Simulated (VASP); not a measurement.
# Find the fault: Te, binding of two layers

Te, sheet, 4 atoms in the cell. vdW-DF-cx; PAW potentials Te (PBE set).

The run ends normally, but its results are wrong: binding curve off by up to 7.7180 eV per cell.

The input:

INCAR:
```
PREC = Accurate ; ENCUT = 230
EDIFF = 1E-6 ; ISMEAR = 0
SIGMA = 0.05 ; LREAL = False
LASPH = True ; ALGO = Normal
NELM = 120 ; LWAVE = False
LCHARG = False ; GGA = CX
LUSE_VDW = True ; AGGAC = 0.0
KPAR = 4
```

KPOINTS:
```
Automatic mesh
0
Gamma
  7 4 1
  0 0 0
```

POSCAR.step1:
```
Te
1.0
    3.0094383655      0.0000000000      0.0000000000
    0.0000000000      5.9475523193      0.0000000000
    0.0000000000      0.0000000000      3.0000000000
Te
2
Direct
    0.0000000000      0.0000000000      0.5000000000
    0.9980460769      0.5000000000      0.5000000000
```

POSCAR.step2:
```
Te
1.0
    3.0094383655      0.0000000000      0.0000000000
    0.0000000000      5.9475523193      0.0000000000
    0.0000000000      0.0000000000      5.9999999988
Te
4
Direct
    0.0000000000      0.0000000000      0.2500000000
    0.9980460769      0.5000000000      0.2500000000
    0.5000000000      0.0000000000      0.7500000000
    1.4980460769      0.5000000000      0.7500000000
```

POSCAR.step3:
```
Te
1.0
    3.0094383655      0.0000000000      0.0000000000
    0.0000000000      5.9475523193      0.0000000000
    0.0000000000      0.0000000000      6.2999999990
Te
4
Direct
    0.0000000000      0.0000000000      0.2380952381
    0.9980460769      0.5000000000      0.2380952381
    0.5000000000      0.0000000000      0.7619047619
    1.4980460769      0.5000000000      0.7619047619
```

POSCAR.step4:
```
Te
1.0
    3.0094383655      0.0000000000      0.0000000000
    0.0000000000      5.9475523193      0.0000000000
    0.0000000000      0.0000000000      6.5999999982
Te
4
Direct
    0.0000000000      0.0000000000      0.2272727273
    0.9980460769      0.5000000000      0.2272727273
    0.5000000000      0.0000000000      0.7727272727
    1.4980460769      0.5000000000      0.7727272727
```

POSCAR.step5:
```
Te
1.0
    3.0094383655      0.0000000000      0.0000000000
    0.0000000000      5.9475523193      0.0000000000
    0.0000000000      0.0000000000      6.9000000010
Te
4
Direct
    0.0000000000      0.0000000000      0.2173913043
    0.9980460769      0.5000000000      0.2173913043
    0.5000000000      0.0000000000      0.7826086957
    1.4980460769      0.5000000000      0.7826086957
```

Commands (each step's output is kept before the next begins):
```
cat potpaw_PBE.64/Te/POTCAR > POTCAR
cp POSCAR.step1 POSCAR
mpirun -np 4 vasp_std > vasp.out
rm WAVECAR CHG
cp POSCAR.step2 POSCAR
mpirun -np 4 vasp_std > vasp.out
rm WAVECAR CHG
cp POSCAR.step3 POSCAR
mpirun -np 4 vasp_std > vasp.out
rm WAVECAR CHG
cp POSCAR.step4 POSCAR
mpirun -np 4 vasp_std > vasp.out
rm WAVECAR CHG
cp POSCAR.step5 POSCAR
mpirun -np 4 vasp_std > vasp.out
```

## Answer

Cause: vacuum as thin as the gap between the layers (3 Å).

Vacuum (Å): 3 becomes 14.

Changes that mend it:
```
(POSCAR.step1)
-    0.0000000000      0.0000000000      3.0000000000
+    0.0000000000      0.0000000000     14.0000000000
(POSCAR.step2)
-    0.0000000000      0.0000000000      5.9999999988
+    0.0000000000      0.0000000000     16.9999999988
-    0.0000000000      0.0000000000      0.2500000000
-    0.9980460769      0.5000000000      0.2500000000
-    0.5000000000      0.0000000000      0.7500000000
-    1.4980460769      0.5000000000      0.7500000000
+    0.0000000000      0.0000000000      0.4117647059
+    0.9980460769      0.5000000000      0.4117647059
+    0.5000000000      0.0000000000      0.5882352941
+    1.4980460769      0.5000000000      0.5882352941
(POSCAR.step3)
-    0.0000000000      0.0000000000      6.2999999990
+    0.0000000000      0.0000000000     17.2999999990
-    0.0000000000      0.0000000000      0.2380952381
-    0.9980460769      0.5000000000      0.2380952381
-    0.5000000000      0.0000000000      0.7619047619
-    1.4980460769      0.5000000000      0.7619047619
+    0.0000000000      0.0000000000      0.4046242775
+    0.9980460769      0.5000000000      0.4046242775
+    0.5000000000      0.0000000000      0.5953757225
+    1.4980460769      0.5000000000      0.5953757225
(POSCAR.step4)
-    0.0000000000      0.0000000000      6.5999999982
+    0.0000000000      0.0000000000     17.5999999982
-    0.0000000000      0.0000000000      0.2272727273
-    0.9980460769      0.5000000000      0.2272727273
-    0.5000000000      0.0000000000      0.7727272727
-    1.4980460769      0.5000000000      0.7727272727
+    0.0000000000      0.0000000000      0.3977272728
+    0.9980460769      0.5000000000      0.3977272728
+    0.5000000000      0.0000000000      0.6022727272
+    1.4980460769      0.5000000000      0.6022727272
(POSCAR.step5)
-    0.0000000000      0.0000000000      6.9000000010
+    0.0000000000      0.0000000000     17.9000000010
-    0.0000000000      0.0000000000      0.2173913043
-    0.9980460769      0.5000000000      0.2173913043
-    0.5000000000      0.0000000000      0.7826086957
-    1.4980460769      0.5000000000      0.7826086957
+    0.0000000000      0.0000000000      0.3910614525
+    0.9980460769      0.5000000000      0.3910614525
+    0.5000000000      0.0000000000      0.6089385475
+    1.4980460769      0.5000000000      0.6089385475
```

The working inputs serve as the yardstick here. Their own meshes and cutoffs needn't be converged.

Time and hardware: 3 timed runs behind this (inputs of 4 atoms) took 70 s to 93 min of wall time each, on 4 MPI ranks of Intel Xeon Platinum 8375C (Ice Lake). Of these: vdW-DF-cx relaxation, 93 min. The hosts were shared with other jobs.
